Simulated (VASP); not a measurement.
BaO2, 3 atoms in the cell. The typed cell holds 3 atoms: a = 4.409 Å, b = 4.409 Å, c = 3.664 Å, α = 90.00°, β = 90.00°, γ = 127.86°. The cell comes from a database or a generator and needn't be the stable form of this composition. The cell isn't the ideal one: atom 1 (Ba) moved by (-0.600, -0.600) A along [1 1 0] and z.

- Program: VASP 6.6.1
- Task: single point
- Functional: LDA
- Potentials or basis: VASP PAW LDA potentials, release 64 (Ba_sv, O)
- Cutoff: 520 eV
- k mesh: 8 × 8 × 8
- Occupations: gaussian, width 0.05 eV
- Spin: no spin polarisation
- Dipole correction: no
- Further INCAR settings: ALGO = Fast; EDIFF = 1e-07; NBANDS = 18

Potentials or basis: VASP PAW LDA potentials, release 64 (Ba_sv, O).

The run is started by

```bash
$ cat potpaw_LDA.64/Ba_sv/POTCAR potpaw_LDA.64/O/POTCAR > POTCAR
$ mpirun -np 1 vasp_std > vasp.out
```

Hardware: 1 thread of AMD EPYC 9R45 96-Core Processor (Zen 5), with other jobs on the host.

Q: Estimate the wall time of this run.

A: Wall time 4.7 min on 1 thread of AMD EPYC 9R45 96-Core Processor (Zen 5) (shared host), peak memory 0.33 GiB. Counts: scf iterations 19, k points 260.
